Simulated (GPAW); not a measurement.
Runs of GPAW 26.7.0 on TlBr. The structure is cubic, space group Pm-3m (No. 221). Conventional cell: a = 3.980 Å, b = 3.980 Å, c = 3.980 Å, α = 90.00°, β = 90.00°, γ = 90.00°. Tl (site symmetry m-3m) has 8 Br at 3.45 Å as nearest neighbours. Br (site symmetry m-3m) has 8 Tl at 3.45 Å as nearest neighbours. 

```tsv
task	level	potentials or basis	spin	k mesh	cutoff (eV)	eigensolver	band path	band points	data set	hybrids on these orbitals	mesh quality	gap on the mesh (eV)	pressure (GPa)
band structure	LDA	JTH PAW 2.0, LDA, pw	off	6 × 6 × 6	600	-	GXMGRX,MR	80	Br jth, Tl jth	-	not flagged	(c)	-2.7
one-shot levels of the hybrid HSE06	LDA	the program's PAW data sets (release 1.2.1) made for this functional, pw	off	3 × 3 × 3	500	-	-	-	-	["HSE06", "YS-PBE0", "B3LYP"]	coarse	(a)	-3.2
band structure	rSCAN	GPAW PAW data sets (gpaw-data 1.2.1), pw	SOC, no magnetisation	6 × 6 × 6	600	-	GXMGRX,MR	80	-	-	not flagged	1.40	(b)
band structure	PBEsol	PAW data sets generated in the run's folder for this functional, pw	SOC, no magnetisation	6 × 6 × 6	600	-	GXMGRX,MR	80	-	-	not flagged	0.95	-1.2
```

Alike in all rows: cell as given; smearing fermi-dirac 0.05 eV.

Q: Estimate the missing entries.

A: (a) 3.48; (b) 0.2; (c) 1.67.

Caveats: some runs use coarse meshes; spin-orbit coupling is left out, which as a rule narrows the gap of such compounds by several tenths of an eV (some runs); spin-orbit coupling was added after a scalar SCF, so levels and gaps hold it while energy, forces, pressure and moments don't (some runs); this program's spin-orbit splittings come out too wide for heavy elements (some runs); the program truncates these outside data sets (some runs); the cutoff is short for stress and forces, so pressures can be off by a GPa or more (some runs); energy and the plain gap are those of the semilocal run (some runs); the hybrids' values are one shot on its orbitals and mesh (some runs).

A k mesh can miss the band edges, and rows without SOC leave out spin-orbit coupling on Br, Tl.

Runs at the PBE level aren't shown here.

Timing: 4 timed runs behind this (inputs of 2 atoms) needed 44 s to 3.1 min of wall time each, on one thread of Arm Neoverse V1 or Intel Xeon at 2.6 GHz (Ice Lake). Of these: PBEsol band structure, 44 s; LDA band structure, 54 s; rSCAN band structure, 2 min. Each time covers all that its run computed. The hosts were shared with other jobs, which can slow a run.
